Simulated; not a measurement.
BCl3 on a (111) slab of Pb (Fm-3m (No. 225)), 3 planes, outer planes Pb (top) and Pb (bottom), 1 a cell of 42.6 Å², relaxed and still whole (its atoms last):

```
Pb B Cl
1.0
     7.01418    0.00000    0.00000
    -3.50709    6.07446    0.00000
     0.00000    0.00000   26.25005
Pb B Cl
12 1 3
Direct
  0.33333 0.16667 0.30476
  0.33333 0.66667 0.30476
  0.83333 0.16667 0.30476
  0.83333 0.66667 0.30476
  0.66425 0.31885 0.40637
  0.66712 0.83413 0.40695
  0.18141 0.34604 0.40631
  0.15353 0.83397 0.40633
  0.00044 0.50018 0.50610
  0.00029 0.00455 0.50892
  0.50367 0.49772 0.50898
  0.49529 0.99565 0.50907
  0.00183 0.49345 0.64010
  0.93766 0.21752 0.64175
  0.79058 0.55799 0.64199
  0.27761 0.70507 0.64234
```

All numbers below come from DFT PBE+D3(BJ), scalar-relativistic, plane waves, PAW. Settings: cutoff 420 eV, Γ-centred mesh 3×3×1 on the computed 16-atom cell, Gaussian smearing of 0.10 eV; no spin polarisation. A dipole correction removes the field between periodic images along c.

It binds with 0.48 eV a molecule against the clean slab and the free molecule (no zero-point or thermal terms); its shortest contact is B–Pb 3.52 Å. Take first-order desorption with no barrier to adsorption, no reaction on the face and an assumed prefactor of 10^13 s⁻¹.

Q: How long does a molecule stay at 300 K?

A: τ = ν⁻¹·exp(E/k_BT) with k_BT = 0.0259 eV: E/k_BT = 18.6, so τ ≈ 1×10^-5 s. At about one hit a site a second (10⁻⁶ mbar) the coverage is near τ × 1 s⁻¹, so a layer needs roughly 9×10^-2 mbar.

Q: Where does its peak lie in a desorption experiment heated at 2 K/s?

A: The peak obeys E/(k_B·T_p²) = (ν/β)·exp(−E/k_BT_p). Solving gives T_p ≈ 180 K (E/k_BT_p = 31.0). An error of 0.1 eV in E moves it by about 37 K, and larger molecules have larger prefactors, which lowers it.

Q: Is this physisorption or chemisorption?

A: The tightest contact, B–Pb 3.52 Å, is 1.53 times the sum of covalent radii, and deformation and lateral interaction add up to -0.06 eV; about 0.02 e cross the plane between them. This is physisorption.

Wall times, where recorded: PBE+D3(BJ) cell relaxation, 1.3 s on 4 threads of Intel Xeon 6975P-C (Granite Rapids); PBE+D3(BJ) single point (3 runs, 4 to 16 atoms), 5.5 to 32 s each on 4 threads of Arm Neoverse V1; PBE+D3(BJ) relaxation (5 runs, 4 to 16 atoms), 14 s to 24 min each on 4 threads of Arm Neoverse V1. Launch command of the longest: `dft run input.yaml --threads 4 --pin off --max-ram 10240MiB --backend cpu --events-out ev --progress --plain --runs-dir out`. Each time covers all that its run computed. The hosts were shared, and the program was a development build.
